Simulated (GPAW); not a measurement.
NbW:

```
W Nb
1.0
     1.61743   -2.27363    0.00000
     1.61743    2.27363    0.00000
     0.00000    0.00000    4.59849
W Nb
1 1
Direct
  0.50000 0.50000 0.50000
  0.00000 0.00000 0.00000
```

The cell comes from a database or a generator and needn't be the stable form of this composition.

* Program: GPAW 26.7.0
* Task: relaxation of cell and atoms
* Functional: PBEsol
* Dispersion: D3
* Potentials or basis: PAW data sets generated in the run's folder for this functional
* Cutoff: 600 eV
* Basis: pw
* k mesh: 7 × 7 × 4
* Occupations: fermi-dirac, width 0.05 eV
* Spin: no spin polarisation

At the start: pressure -13.8 GPa; volume 16.91 Å³/atom.

**Question.** How do energy, volume and symmetry change on relaxing?

**Answer.** Over 9 steps the energy falls by 47.7 meV/atom and the volume is 15.93 Å³/atom (-5.8 %); space group Cmmm (No. 65, to 0.05 Å).

The path:
| step | energy change (eV) | largest force (eV/Å) | pressure (GPa) | volume (Å³) |
| --- | --- | --- | --- | --- |
| 1 | 0.0000 | 0.0000 | -13.84 | 33.82 |
| 2 | -0.0706 | 0.0000 | -7.02 | 32.78 |
| 3 | -0.0933 | 0.0000 | 0.82 | 31.77 |
| 4 | -0.0940 | 0.0000 | 0.21 | 31.85 |
| 5 | -0.0950 | 0.0000 | -0.30 | 31.91 |
| 6 | -0.0952 | 0.0000 | -0.16 | 31.89 |
| 7 | -0.0953 | 0.0000 | -0.02 | 31.87 |
| 8 | -0.0953 | 0.0000 | 0.07 | 31.87 |
| 9 | -0.0954 | 0.0000 | 0.06 | 31.87 |

Final structure:
```yaml
crystal:
  lattice:
    - [1.57357, -2.25495, 0.00000]
    - [1.57357, 2.25495, 0.00000]
    - [0.00000, 0.00000, 4.49031]
  atoms:
    - { symbol: W, position: [0.50000, 0.50000, 0.50000] }
    - { symbol: Nb, position: [0.00000, 0.00000, 0.00000] }
```

Caveat: the real-space grid changes only in steps as the cell moves; pairwise dispersion overbinds metals, which lowers pressure and volume.

The PBEsol+D3 cell relaxation behind this (2 atoms in its input) needed 2.3 min (wall time) on one thread of Arm Neoverse V2. The host was shared with other jobs.
